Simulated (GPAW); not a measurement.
Input of a GPAW 26.7.0 run:

Contents of run.py:

```python
from ase import Atoms
from ase.dft.bandgap import bandgap
from ase.io import write
from gpaw import GPAW, PW

atoms = Atoms(['Ga', 'Al', 'N', 'N'],
              cell=[[3.1452826441, 0.0, 0.0],
                    [-1.572641322, 2.7238946718, 0.0],
                    [0.0, 0.0, 5.09689373]],
              scaled_positions=[[0.6666666667, 0.3333333333, 0.49717421],
                                [0.0, 0.0, 0.99926377],
                                [0.0, 0.0, 0.62815839],
                                [0.6666666667, 0.3333333333, 0.11180364]],
              pbc=True)

calc = GPAW(mode=PW(800),
            xc='TB09',
            kpts={'size': (8, 8, 4), 'gamma': True},
            occupations={'name': 'fermi-dirac', 'width': 0.05},
            nbands=18,
            convergence={'density': 1e-05, 'energy': 1e-05},
            eigensolver='cg',
            maxiter=150,
            txt='gpaw.txt')
atoms.calc = calc
energy = atoms.get_potential_energy()
calc.write('gs.gpw')
write('result.traj', atoms)
print('Fermi level:', round(calc.get_fermi_level(), 4), 'eV')
print(f'Gap: {bandgap(calc)[0]:.4f} eV, direct: {bandgap(calc, direct=True)[0]:.4f} eV')
```

Potentials or basis: GPAW PAW data sets for LDA (gpaw-data 1.2.1), pw.

Run with:

```bash
$ OMP_NUM_THREADS=1 python run.py
```

Problem. Estimate the band gap on the k mesh.

Solution. 4.34 eV, direct.

Caveat: a model potential gives levels but no total energy.

Time and hardware: the TB-mBJ single point behind this (4 atoms in its input) took 2.8 min (wall time) on one thread of Intel Xeon Platinum 8259CL (Skylake/Cascade Lake). The host was shared with other jobs.
